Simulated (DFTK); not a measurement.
## SiRu under changes of volume

One of the cells (12.399 Å³/atom); the others are scaled copies at fixed shape and fractional positions:

```
CELL_PARAMETERS angstrom
2.91612 0.00000 0.00000
0.00000 2.91612 0.00000
0.00000 0.00000 2.91612
ATOMIC_POSITIONS crystal
Ru 0.00000 0.00000 0.00000
Si 0.50000 0.50000 0.50000
```

The cell comes from a database or a generator and needn't be the stable form of this composition.

```yaml
Program: DFTK 0.8.2
Functional: PBEsol
Potentials_or_basis: dojo.nc.sr.pbesol.v0_4_1.standard.upf (PBEsol)
Cutoff: 1143 eV
k_mesh: 9 × 9 × 9
Occupations: fermi-dirac, width 0.05 eV
Spin: no spin polarisation
```

```tsv
volume (Å³/atom)	energy over the lowest point (meV/atom)	pressure (GPa)
11.655	36.86	18.0
11.903	14.48	10.9
12.151	2.51	4.5
12.399	0.00	-1.3
12.647	6.01	-6.5
12.895	19.64	-11.1
13.143	?	?
```

Q: What does the run at 13.143 Å³/atom give?

A: Energy over the lowest point 40.07 meV/atom; pressure -15.3 GPa.

Worked out: A Birch-Murnaghan fit of order 3 (a polynomial in V^(-2/3)) to the other rows has its minimum at 12.34 Å³/atom with B0 = V·E''(V) = 279 GPa and B' = 4.1. It gives 40.22 meV/atom at 13.143 Å³/atom, against the run's 40.07, and -dE/dV = -15.4 GPa, against -15.3.

Energies are extrapolated to zero smearing.

Time and hardware: 7 timed runs behind this (PBEsol single point; inputs of 2 atoms) needed 30 to 36 s of wall time each (median 32 s), on one thread of Intel Xeon Platinum 8488C (Sapphire Rapids). Launch command: `julia --threads=1 run.jl`. The hosts were shared, so the times are rough.
